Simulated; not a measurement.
# LaN: how the settings move a single-point run

How sensitive is a single-point run of LaN to its settings? A reference run comes first, then two runs with altered input.

Method: reference: DFT, PBE, PAW with the program's default frozen-core files, scalar-relativistic.

**1. Starting point**

Symmetry: P4/nmm, No. 129, tetragonal system. Conventional cell: a = 4.458 Å, b = 4.458 Å, c = 3.756 Å, α = 90.00°, β = 90.00°, γ = 90.00°. La (site symmetry 4mm) has 4 N at 2.44 Å as nearest neighbours. N (site symmetry -4m2) has 4 La at 2.44 Å as nearest neighbours.

Coordinates:

```
La N
1.0
     4.45848    0.00000    0.00000
     0.00000    4.45848    0.00000
     0.00000    0.00000    3.75611
La N
2 2
Cartesian
  2.2292 0.0000 0.9822
  0.0000 2.2292 2.7739
  2.2292 2.2292 0.0000
  0.0000 0.0000 0.0000
```

**2. Reference**

input.yaml reads:

```yaml
crystal:
  lattice:
    - [4.458485, 0.0, 0.0]
    - [0.0, 4.458485, 0.0]
    - [0.0, 0.0, 3.756109]
  atoms:
    - { symbol: La, position: [0.5, 0.0, 0.26149] }
    - { symbol: La, position: [0.0, 0.5, 0.73851] }
    - { symbol: "N", position: [0.5, 0.5, 0.0] }
    - { symbol: "N", position: [0.0, 0.0, 0.0] }
kpoints:
  mp_grid: { grid: [7, 7, 8] }
  band_path:
    path:
      - [0.0, 0.0, 0.0]
      - [0.0, 0.5, 0.0]
      - [0.5, 0.5, 0.0]
      - [0.0, 0.0, 0.0]
      - [0.0, 0.0, 0.5]
      - [0.0, 0.5, 0.5]
      - [0.5, 0.5, 0.5]
      - [0.0, 0.0, 0.5]
      - [0.0, 0.5, 0.0]
    npoints: 14
scf:
  occupations: { method: fermi_dirac, width: 0.01 }
hamiltonian:
  xc: pbe
  pseudopotentials: { kind: paw }
output:
  forces: true
  stress: true
  eigenvalues: true
  efg: { contact_densities: true }
  populations: true
  bader: true
  dos: { projected: true, de: 0.2, e_range: [-14, 8] }
  write_density: true
  write_potential: true
  elf: true
  volumetric_format: npy
```

Command:

```bash
$ dft run input.yaml --threads 1 --pin off --max-ram 4096MiB --backend cpu --events-out ev --progress --plain --runs-dir out
```

The main lines of its log:

```text
[...]
Basis set: ecut = 420 eV, 1469 PW (Γ), exchange–correlation on 60×60×54 points (8 copies of the dense FFT grid, shifted against one another)
[...]
k-points: 50 of 392
[...]
SCF iter   1: F=—  HF=-13272.882849 eV  |F-HF|=—  |Δ(HF+E_count)|=         —  Δρ=4.81e-3  dr2=1.15e-2  ethr=1.77e-3  ⟨swp⟩=6.2  Hψ=4974  notcnv=0
preconditioner: auto → Resta (q_TF=auto, 2.369 Å⁻¹)  ε∞=4.8  [insulator: Δε(μ)=1.750 eV  Ē_g=11.597 eV  σ=0.010 eV  W_gap=1.00  n_scr=18 (ndim 8)  ℏωp=22.7 eV  f_vac=0.000  D(μ)=0.00/eV (n_scr^D=0)  ε∞_Penn≈4.8]
SCF iter   2: F=—  HF=-13272.881811 eV  |F-HF|=—  |Δ(HF+E_count)|=   1.04e-3  Δρ=2.63e-3  dr2=3.40e-3  ethr=3.59e-5  ⟨swp⟩=3.2  Hψ=2498  notcnv=0
[...]
SCF iter   5: F=—  HF=-13272.882689 eV  |F-HF|=—  |Δ(HF+E_count)|=   3.96e-5  Δρ=4.16e-5  dr2=1.21e-6  ethr=1.21e-7  ⟨swp⟩=2.6  Hψ=1802  notcnv=0
SCF iter   6: F=-13272.882690 eV  HF=-13272.882690 eV  |F-HF|=6.40e-8  |Δ(HF+E_count)|=   7.52e-7  Δρ=9.48e-6  dr2=4.04e-8  ethr=3.13e-10  ⟨swp⟩=7.4  Hψ=7382  notcnv=0
[...]
SCF converged after 6 iterations
Free energy (F): -13272.882690 eV
[...]
E sigma→0 (E₀):  -13272.882690 eV
Fermi energy:    12.618632 eV
[...]
  P = ⅓ Tr σ = -0.0467 GPa (-0.467 kbar)
[...]
```

Wall time 32 s (1 thread of Arm Neoverse V1, shared host).

**3. Variant: preconditioner none, xc revpbe, xc_grid 3**

input.yaml: that of step 2 with these lines changed.

```diff
@@ -26,4 +26,5 @@
   occupations: { method: fermi_dirac, width: 0.01 }
+  mixing: { preconditioner: none }
 hamiltonian:
-  xc: pbe
+  xc: revpbe
   pseudopotentials: { kind: paw }
@@ -35,7 +36,3 @@
   populations: true
-  bader: true
-  dos: { projected: true, de: 0.2, e_range: [-14, 8] }
-  write_density: true
-  write_potential: true
-  elf: true
-  volumetric_format: npy
+basis:
+  xc_grid: 3
```

Command:

```bash
$ dft run input.yaml --threads 1 --pin off --max-ram 4096MiB --backend cpu --events-out ev --progress --plain --runs-dir out
```

The log of the run (excerpt; [...] marks lines left out):

```text
La: projections on atomic orbitals take those of the free atom [Kr 4d10] 4f0 5s2 5p6 5d1 6s2, of charge +0.00 (hamiltonian.pseudopotentials.projection_atoms); the dataset's partial waves leave at most 1.9e-5 of an orbital's norm unspanned inside its sphere
La: output.efg is read without spin–orbit coupling, which moves field gradients at and beside such atoms by some per cent and up to a factor of two; PAW files take it under magnetization.noncollinear and magnetization.spin_orbit
[...]
Pseudopotentials: kind: paw
Pseudopotential: La, paw, valence charge 11, recommended cutoff 420 eV (normal)
Pseudopotential: N, paw, valence charge 5, recommended cutoff 420 eV (normal)
Functional definition: revPBE
[...]
Crystal: 4 atoms, lattice volume = 74.664 Å³
Basis set: ecut = 420 eV, 1469 PW (Γ), exchange–correlation on 90×90×81 points (27 copies of the dense FFT grid, shifted against one another)
Bands: 20, of which v1, the nominal top of the filled ones, is band 16 counted from 1 (15 counted from 0)
Symmetry: 16 space group operations
Space group: P4/nmm (ITA 129), of the structure as read, at distance tolerance 4.2e-5 Å
k-points: 50 of 392
[...]
SCF iter   1: F=—  HF=-13288.755528 eV  |F-HF|=—  |Δ(HF+E_count)|=         —  Δρ=5.27e-3  dr2=1.53e-2  ethr=1.77e-3  ⟨swp⟩=6.2  Hψ=4990  notcnv=0
[...]
SCF iter   7: F=-13288.756478 eV  HF=-13288.756478 eV  |F-HF|=1.14e-8  |Δ(HF+E_count)|=   6.30e-7  Δρ=4.14e-6  dr2=1.67e-8  ethr=3.13e-10  ⟨swp⟩=6.8  Hψ=4726  notcnv=0
[...]
NSCF: frozen V_eff on 113 k-points
SCF converged after 7 iterations
Free energy (F): -13288.756478 eV
[...]
E sigma→0 (E₀):  -13288.756478 eV
Fermi energy:    12.719714 eV
[...]
--- Forces (eV/Å), atoms counted from 1 ---
  atom   1  La    -0.00000000     0.00000000     0.00406077
  atom   2  La     0.00000000     0.00000000    -0.00406077
  atom   3  N      0.00000000     0.00000000     0.00000000
  atom   4  N     -0.00000000     0.00000000    -0.00000000
[...]
--- Stress (GPa, compression-positive) ---
        1.742242       0.000000       0.000000
        0.000000       1.742242       0.000000
        0.000000       0.000000       1.646363
  P = ⅓ Tr σ = 1.7103 GPa (17.103 kbar)
--- Band table (eV; the first three rows and the last of 50) ---
  k-point 0: bands = ["-19.4639", "-19.0652", "-3.7662", "-3.7662", "-3.6765", "-2.5846", "-2.5846", "-2.5232", "-0.4635", "0.3410", "9.0270", "10.6846", "10.6846", "10.7562", "11.6020", "11.6020", "13.5905", "13.7088", "14.4290", "15.1742"]
[...]
--- Löwdin populations: 4 sites ---
  site symbol       q [e]
     0     La     10.4385
     1     La     10.4385
     2      N      5.5331
     3      N      5.5331
  spilling = 0.001773 (of n_electrons = 32.000000)
```

Run time: 11 s. Hardware: 1 thread of Arm Neoverse V1, shared host.

Total energies don't compare across a change of functional; the pressure goes from 0.0 to 1.7 GPa and the gap on the mesh goes from 1.73 to 1.76 eV. The numerical grids changed too.

**4. Again, with mixing.algorithm anderson, mixing.beta 0.1**

input.yaml: that of step 2 with these lines changed.

```diff
@@ -26,2 +26,3 @@
   occupations: { method: fermi_dirac, width: 0.01 }
+  mixing: { algorithm: anderson, beta: 0.1 }
 hamiltonian:
@@ -35,7 +36 @@
   populations: true
-  bader: true
-  dos: { projected: true, de: 0.2, e_range: [-14, 8] }
-  write_density: true
-  write_potential: true
-  elf: true
-  volumetric_format: npy
```

Command:

```bash
$ dft run input.yaml --threads 1 --pin off --max-ram 4096MiB --backend cpu --events-out ev --progress --plain --runs-dir out
```

The log of the run (excerpt; [...] marks lines left out):

```text
La: projections on atomic orbitals take those of the free atom [Kr 4d10] 4f0 5s2 5p6 5d1 6s2, of charge +0.00 (hamiltonian.pseudopotentials.projection_atoms); the dataset's partial waves leave at most 1.9e-5 of an orbital's norm unspanned inside its sphere
La: output.efg is read without spin–orbit coupling, which moves field gradients at and beside such atoms by some per cent and up to a factor of two; PAW files take it under magnetization.noncollinear and magnetization.spin_orbit
[...]
[... 3 set-up lines as earlier in the session ...]
Functional definition: PBE
[...]
Crystal: 4 atoms, lattice volume = 74.664 Å³
Basis set: ecut = 420 eV, 1469 PW (Γ), exchange–correlation on 60×60×54 points (8 copies of the dense FFT grid, shifted against one another)
[...]
Fermi energy:    12.618612 eV
[...]
--- Forces (eV/Å), atoms counted from 1 ---
  atom   1  La    -0.00000000     0.00000000    -0.02204267
  atom   2  La     0.00000000     0.00000000     0.02204267
  atom   3  N      0.00000000     0.00000000     0.00000000
  atom   4  N     -0.00000000     0.00000000    -0.00000000
[...]
--- Stress (GPa, compression-positive) ---
       -0.119810       0.000000       0.000000
        0.000000      -0.119810       0.000000
        0.000000       0.000000       0.098963
  P = ⅓ Tr σ = -0.0469 GPa (-0.469 kbar)
--- Band table (eV; the first three rows and the last of 50) ---
  k-point 0: bands = ["-19.5314", "-19.1309", "-3.8311", "-3.8311", "-3.7242", "-2.6397", "-2.6397", "-2.5694", "-0.4922", "0.3017", "8.9229", "10.6002", "10.6002", "10.6708", "11.5145", "11.5145", "13.4749", "13.5551", "14.3276", "15.0798"]
[...]
--- Löwdin populations: 4 sites ---
  site symbol       q [e]
     0     La     10.4451
     1     La     10.4451
     2      N      5.5267
     3      N      5.5267
  spilling = 0.001766 (of n_electrons = 32.000000)
```

It took 12 s on 1 thread of Arm Neoverse V1, shared host.

Same state: the changed mixing leaves the energy within 0.5 meV/atom.

**5. Side by side**

| run | ending | energy change | pressure (GPa) | gap (eV) | force (eV/Å) | cycles | time |
| --- | --- | --- | --- | --- | --- | --- | --- |
| reference | converged | 0 | 0.0 | 1.73 | 0.02 | 6 | 32 s |
| 1: preconditioner none, xc revpbe, xc_grid 3 | converged | not comparable | 1.7 | 1.76 | 0.00 | 7 | 11 s |
| 2: mixing.algorithm anderson, mixing.beta 0.1 | converged | 0.0 meV/atom | 0.0 | 1.73 | 0.02 | 11 | 12 s |

Times don't compare one to one where runs were asked for different outputs or read a saved state (see the inputs); cycles may leave out searches for a lower state.

Residual by cycle in the longest SCF loop of each run; runs are numbered as in the table. The quantity is the density residual dr2, in eV.

| cycle | reference | run 1 | run 2 |
| --- | --- | --- | --- |
| 1 | 0.0115 | 0.0153 | 0.0115 |
| 2 | 0.0034 | 0.0103 | 0.00872 |
| 3 | 0.00119 | 0.00405 | 0.00272 |
| 4 | 3.9e-5 | 6.6e-4 | 0.00151 |
| 5 | 1.2e-6 | 2.2e-5 | 1.3e-4 |
| 6 | 4.0e-8 | 2.9e-7 | 1.3e-4 |
| 7 | - | 1.7e-8 | 3.9e-6 |
| 8 | - | - | 7.9e-7 |
| 9 | - | - | 1.4e-7 |
| 10 | - | - | 1.4e-7 |
| 11 | - | - | 1.2e-8 |

What this shows: «mixing.algorithm anderson, mixing.beta 0.1» leaves the energy as it was. The pressure spans 0.0 to 1.7 GPa over the reference and the converged variants. The gap spans 1.73 to 1.76 eV over the reference and the converged variants. The gap of the reference lacks spin-orbit coupling, though the cell holds La.

The gaps are Kohn-Sham values of a semilocal functional, not quasiparticle or optical gaps.
